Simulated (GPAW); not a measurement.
The system is Al3Cu.

```
Cu Al
1.0
     2.77841    0.00000    0.00000
     0.00000    2.77841    0.00000
     0.00000    0.00000    7.51340
Cu Al
1 3
Cartesian
  0.0000 0.0000 0.0000
  1.3892 1.3892 5.8145
  1.3892 1.3892 1.6989
  0.0000 0.0000 3.7567
```

The cell comes from a database or a generator and needn't be the stable form of this composition.

| Quantity | Value |
| --- | --- |
| Program | GPAW 26.7.0 |
| Task | relaxation of cell and atoms |
| Functional | PBEsol |
| Dispersion | D3(BJ) |
| Potentials or basis | PAW data sets generated in the run's folder for this functional |
| Cutoff | 600 eV |
| Basis | pw |
| k mesh | 8 × 8 × 3 |
| Occupations | fermi-dirac, width 0.05 eV |
| Spin | no spin polarisation |

At the start: pressure -2.6 GPa; volume 14.50 Å³/atom.

Question: Where does the relaxation end?

Answer: Over 9 steps the energy falls by 4.5 meV/atom and the volume is 14.17 Å³/atom (-2.3 %); space group P4/mmm (No. 123, to 0.05 Å).

The path:
| step | energy change (eV) | largest force (eV/Å) | pressure (GPa) | volume (Å³) |
| --- | --- | --- | --- | --- |
| 1 | 0.0000 | 0.1512 | -2.58 | 58.00 |
| 2 | -0.0031 | 0.1357 | -2.31 | 57.86 |
| 3 | -0.0153 | 0.0241 | 0.22 | 56.62 |
| 4 | -0.0154 | 0.0124 | 0.06 | 56.70 |
| 5 | -0.0156 | 0.0037 | -0.06 | 56.75 |
| 6 | -0.0167 | 0.0274 | -0.40 | 56.91 |
| 7 | -0.0174 | 0.0418 | -0.46 | 56.94 |
| 8 | -0.0179 | 0.0274 | -0.20 | 56.81 |
| 9 | -0.0181 | 0.0080 | 0.06 | 56.69 |

Final structure:
```
CELL_PARAMETERS angstrom
2.77170 0.00000 0.00000
0.00000 2.77170 0.00000
0.00000 0.00000 7.37954
ATOMIC_POSITIONS crystal
Cu 0.00000 0.00000 0.00000
Al 0.50000 0.50000 0.77601
Al 0.50000 0.50000 0.22399
Al 0.00000 0.00000 0.50000
```

Caveat: with this Cu data set, volumes or pressures lay over 1.5 % or 2 GPa off other programs in two to four cells of ten; the real-space grid changes only in steps as the cell moves; pairwise dispersion overbinds metals, which lowers pressure and volume.

Timing: the PBEsol+D3(BJ) cell relaxation behind this (4 atoms in its input) took 2.3 min (wall time) on one thread of Arm Neoverse V2. The host was shared with other jobs.
